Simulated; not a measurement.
# LaS under changes of volume

One of the cells (25.077 Å³/atom); the others are scaled copies at fixed shape and fractional positions:

```
CELL_PARAMETERS angstrom
0.00000 2.92700 2.92700
2.92700 0.00000 2.92700
2.92700 2.92700 0.00000
ATOMIC_POSITIONS crystal
La 0.00000 0.00000 0.00000
S 0.50000 0.50000 0.50000
```

- Program: an electronic-structure code
- Functional: PBE
- Potentials or basis: built-in PAW
- Cutoff: 420 eV (not typed: the program's choice for these potentials)
- k mesh: 8 × 8 × 8
- Occupations: fermi-dirac, width 0.05 eV
- Spin: no spin polarisation

```csv
volume (Å³/atom),energy over the lowest point (meV/atom),pressure (GPa)
23.572,39.99,7.3
24.074,20.64,5.1
24.575,7.97,3.1
25.077,1.30,1.3
25.578,0.00,-0.4
26.080,?,?
26.581,11.37,-3.1
```

Q: What does the run at 26.080 Å³/atom give?

A: Energy over the lowest point 3.53 meV/atom; pressure -1.8 GPa.

Worked out: A Birch-Murnaghan fit of order 3 (a polynomial in V^(-2/3)) to the other rows has its minimum at 25.46 Å³/atom with B0 = V·E''(V) = 80 GPa and B' = 4.5. It gives 3.52 meV/atom at 26.080 Å³/atom, against the run's 3.53, and -dE/dV = -1.8 GPa, against -1.8.

Energies are extrapolated to zero smearing.

Run times: 7 timed runs behind this (PBE single point; inputs of 2 atoms) took 0.93 to 1.7 s of wall time each (median 1.1 s), on one thread of Intel Xeon at 2.3 GHz. Launch command: `dft run input.yaml --threads 1 --pin off --max-ram 3584MiB --backend cpu --events-out ev --progress --plain --runs-dir out`. The hosts were shared, so the times are rough. The program was a development build.
